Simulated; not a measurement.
Method: DFT PBE, scalar-relativistic, plane waves, PAW. Settings: cutoff 420 eV, Γ-centred meshes no coarser than 0.19 Å⁻¹ for metals and 0.3 Å⁻¹ for insulators (2π included), Gaussian smearing.

All energies are static (0 K, no zero-point motion). The comparison covers the computed candidates alone. For metals, differences of a few meV/atom aren't resolved. Spin–orbit coupling is left out. No run is spin-polarised.

**Question.** Order these relaxed structures of Zr5Sb3 by energy, lowest first, with the energy over the lowest of them.
A.

```
Zr Sb
1.0
    10.84239    0.00000    0.00000
     0.00000    8.87636    0.00000
     0.00000    0.00000    7.60490
Zr Sb
20 12
Direct
  0.50351 0.75000 0.47377
  0.99649 0.25000 0.97377
  0.49649 0.25000 0.52623
  0.00351 0.75000 0.02623
  0.23299 0.75000 0.31828
  0.26701 0.25000 0.81828
  0.76701 0.25000 0.68172
  0.73299 0.75000 0.18172
  0.71166 0.25000 0.17342
  0.78834 0.75000 0.67342
  0.28834 0.75000 0.82658
  0.21166 0.25000 0.32658
  0.44685 0.44367 0.19905
  0.05315 0.55633 0.69905
  0.55315 0.94367 0.80095
  0.94685 0.05633 0.30095
  0.55315 0.55633 0.80095
  0.94685 0.44367 0.30095
  0.44685 0.05633 0.19905
  0.05315 0.94367 0.69905
  0.47411 0.75000 0.09014
  0.02589 0.25000 0.59014
  0.52589 0.25000 0.90986
  0.97411 0.75000 0.40986
  0.17828 0.00766 0.06497
  0.32172 0.99234 0.56497
  0.82172 0.50766 0.93503
  0.67828 0.49234 0.43503
  0.82172 0.99234 0.93503
  0.67828 0.00766 0.43503
  0.17828 0.49234 0.06497
  0.32172 0.50766 0.56497
```

B.

```
Zr Sb
1.0
     8.50062    0.00000    0.00000
    -4.25031    7.36176    0.00000
     0.00000    0.00000    5.78724
Zr Sb
10 6
Direct
  0.25350 0.00000 0.25000
  0.25350 0.25350 0.75000
  0.00000 0.74650 0.75000
  0.00000 0.25350 0.25000
  0.74650 0.74650 0.25000
  0.74650 0.00000 0.75000
  0.33333 0.66667 0.00000
  0.66667 0.33333 0.50000
  0.66667 0.33333 0.00000
  0.33333 0.66667 0.50000
  0.61271 0.00000 0.25000
  0.61271 0.61271 0.75000
  0.00000 0.38729 0.75000
  0.00000 0.61271 0.25000
  0.38729 0.38729 0.25000
  0.38729 0.00000 0.75000
```

**Answer.** A (0 meV/atom), B (9 meV/atom).

Run times: 4 of the runs behind this (PBE cell relaxation; inputs of 2 to 32 atoms) needed 14 s to 5.5 min of wall time each, on 1 to 4 threads of AMD EPYC 9B45 (Zen 5) or Intel Xeon 6975P-C (Granite Rapids), where recorded. Launch command of the longest: `dft run input.yaml --threads 1 --pin off --max-ram 2560MiB --backend cpu --events-out ev --progress --plain --runs-dir out`. Some hosts were shared, so the times are rough. The program was a development build.
